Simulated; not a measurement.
Settings and field gradients in NbPO5

Cell: a structure deposited in the COD (the cell was measured well above room temperature), taken as it stands.

```
CELL_PARAMETERS angstrom
6.40430 0.00000 0.00000
0.00000 6.40430 0.00000
0.00000 0.00000 4.12170
ATOMIC_POSITIONS crystal
Nb 0.50000 0.00000 0.78130
Nb 0.00000 0.50000 0.21870
P 0.50000 0.50000 0.50000
P 0.00000 0.00000 0.50000
O 0.50000 0.00000 0.20490
O 0.00000 0.50000 0.79510
O 0.00000 0.19440 0.28750
O 0.30560 0.50000 0.28750
O 0.00000 0.80560 0.28750
O 0.69440 0.50000 0.28750
O 0.50000 0.30560 0.71250
O 0.80560 0.00000 0.71250
O 0.50000 0.69440 0.71250
O 0.19440 0.00000 0.71250
```

Atom numbers follow the list; atoms alike are taken as one site, whose name carries the number of the first.

Reference run. Method: Kohn–Sham DFT, PBE, plane waves and PAW, scalar-relativistic, 420 eV cutoff, Γ-centred 4×4×6 k-points, Fermi–Dirac smearing 0.02 eV.

It gives V_zz (10²¹ V/m²) O7 9.59 (η 0.01), Nb 1.79 (η 0.00), P 1.25 (η 0.00), among others. Each of these runs changes the input as listed (caps on SCF iterations aside):

A. hamiltonian.pseudopotentials: {kind: paw} → {kind: paw, source: jth}; hamiltonian.xc: pbe → lda
B. scf.n_extra_bands: not typed → 4; scf.mixing.algorithm: not typed → anderson; scf.mixing.beta: not typed → 0.05

**Question.** How does each run end, and how far do the gradients move?

**Answer.** 

```tsv
run	O7 V_zz (η)	Nb V_zz (η)	P V_zz (η)	largest change of a gradient tensor, all atoms	note
A	8.85 (0.00)	1.90 (0.00)	1.37 (0.00)	0.75	converged; another functional; another set of PAW files; cutoff taken 1380 eV
B	9.59 (0.01)	1.79 (0.00)	1.25 (0.00)	0.00	converged
```

Run A moves them most, on O7 (V_zz from 9.59 to 8.85); against its own size the tensor moves most on O5 among sites above 0.3 (by 0.62, V_zz from -0.58 to -1.20).

Run A changes hamiltonian.pseudopotentials, hamiltonian.xc together, so the table can't tell their shares apart.

On the reference run: The calculated pressure of 8 GPa (PBE) comes partly from the unrelaxed atoms: it is 4.9 GPa once they are relaxed in the same cell. The largest force is 0.7 eV/Å, so the atoms aren't at the calculated equilibrium and relaxing them would move these values. Without spin–orbit coupling (the program notes it for Nb) the gradients can shift by some per cent, and by up to a factor of two, as the program warns.

Timing: 4 timed runs behind this (inputs of 14 atoms) needed 16 to 72 s of wall time each, on one thread of AMD EPYC 7R13 (Zen 3). Launch command: `dft run input.yaml --threads 1 --pin off --max-ram 2560MiB --backend cpu --events-out ev --progress --plain --runs-dir out`. The hosts were shared, so the times are rough. The program was a development build.
